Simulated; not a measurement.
NMR crystallography of Li2S with Cl replacing S: given against relaxed positions

Start: a supercell of Li2S (antifluorite type, Fm-3m) built from a computed structure from the Materials Project (it need not be an observed phase), with all atoms left at the host's positions.

```cif
data_Li16S7Cl
_symmetry_space_group_name_H-M 'Fm-3m'
_symmetry_Int_Tables_number 225
_cell_length_a 11.3407
_cell_length_b 11.3407
_cell_length_c 11.3407
_cell_angle_alpha 90.000
_cell_angle_beta 90.000
_cell_angle_gamma 90.000
loop_
_atom_site_label
_atom_site_type_symbol
_atom_site_symmetry_multiplicity
_atom_site_Wyckoff_symbol
_atom_site_fract_x
_atom_site_fract_y
_atom_site_fract_z
Li1 Li 32 f 0.3750 0.3750 0.3750
Li4 Li 32 f 0.8750 0.6250 0.6250
Cl Cl 4 a 0.0000 0.0000 0.0000
S18 S 24 d 0.2500 0.2500 0.0000
S24 S 4 b 0.5000 0.5000 0.5000
```

One atom of each set is listed; the run and its k-mesh use a cell of 24 atoms with edges of 8.02, 8.02, 8.02 Å.

Computed with an electronic-structure code: DFT, PBE, plane waves and PAW, scalar-relativistic, 420 eV cutoff, Γ-centred 3×3×3 k-points, Fermi–Dirac smearing 0.01 eV, cell charge +1.

The largest force at the start is 0.71 eV/Å. Relaxing the ions at fixed cell moves them by 0.150 Å at most (atom 6, Li) and 0.091 Å rms.

```tsv
site	moved (Å)	first shell before	first shell after	V_zz before (10²¹ V/m²)	η before
Li4	0.150	1 Cl at 2.46 Å, 3 S at 2.46 Å	3 S at 2.41 Å, 1 Cl at 2.61 Å; also 3 Li at 2.78 Å	0.16	0.00
Cl	0.000	8 Li at 2.46 Å	8 Li at 2.61 Å	0.00	–
S18	0.000	8 Li at 2.46 Å	8 Li at 2.41–2.47 Å	2.40	0.06
```

Problem. How do the gradients change?

Solution. 

```json
{"site": "Li4", "V_zz after": "0.17", "η after": "0.00", "change of V_zz": "+0.01"}
{"site": "Cl", "V_zz after": "0.00", "η after": "–", "change of V_zz": "0.00"}
{"site": "S18", "V_zz after": "-0.27", "η after": "0.18", "change of V_zz": "–"}
```

The largest change of V_zz along a kept axis is on Li4, from 0.16 to 0.17. The whole tensor moves most on S18, by 2.24 along its most changed direction. On S18 the largest principal value lies along another axis in the second run, so the two V_zz can't be compared directly. Other sites with |V_zz| of 0.02 or less aren't listed.

The defect repeats with the cell of 24 atoms, so it feels its images: sites between two images don't show the values beside a lone defect, and zeros or small values of η there can come from the images' arrangement. A uniform background compensates the cell's charge. With these PAW files V_zz is typically within 2 to 3 % of all-electron values, but misses above 10 % occur on Li.
Before: The neighbours have not yet relaxed around the defect (largest force 0.71 eV/Å), so a real crystal will differ.
After: The relaxation keeps the site symmetry m-3m of the start, so the impurity can't leave its site; a start off the site could end lower.

Of two timed runs behind this (inputs of 24 atoms), the shorter needed 14 s of wall time and the longer 25 s, on one thread of Arm Neoverse V1. Launch command: `dft run input.yaml --threads 1 --pin off --max-ram 2560MiB --backend cpu --events-out ev --progress --plain --runs-dir out`. The machines were shared, and the program was a development build.
